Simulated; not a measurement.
# YHg under strain

The calculation used an electronic-structure code, DFT PBE, scalar-relativistic, plane waves, PAW. (420 eV cutoff, 12×12×12 k-mesh, Gaussian smearing of 0.10 eV, no spin polarisation)

Reference structure (relaxed):

```
CELL_PARAMETERS angstrom
3.72741 0.00000 0.00000
0.00000 3.72741 0.00000
0.00000 0.00000 3.72741
ATOMIC_POSITIONS crystal
Y 0.50000 0.50000 0.50000
Hg 0.00000 0.00000 0.00000
```

Deformation: biaxial strain in the a-b plane, with the length and tilt of c and the atoms relaxed, all within the symmetry that the strain leaves. Energies are extrapolated to zero smearing.

Spin–orbit coupling is left out, which can shift energies with elements as heavy as these.

```csv
strain (%),ΔE (meV/atom),a (Å),b (Å),c (Å)
-6.0,39.4,3.504,3.504,4.077
-4.0,19.2,3.578,3.578,3.934
-2.0,4.9,3.653,3.653,3.824
+0.0,0.0,3.727,3.727,3.727
+2.0,4.9,3.802,3.802,3.643
+4.0,20.3,3.877,3.877,3.566
+6.0,45.8,3.951,3.951,3.497
```

Q: What stiffness (1/V) d²E/dε² at zero strain does a cubic fit over all points give?

A: A cubic fit gives (1/V) d²E/dε² = 146 GPa at zero strain (twice the biaxial modulus).

Q: How does the free axis c answer a small strain?

A: Between the innermost points its strain is -1.22 times the applied one.

Wall-clock times with 2 atoms in the input, where recorded: PBE single point, 4 s; PBE cell relaxation (6 runs), 22 to 33 s each. They ran on one thread (processor not recorded). This isn't a like-for-like benchmark. The program was a development build.
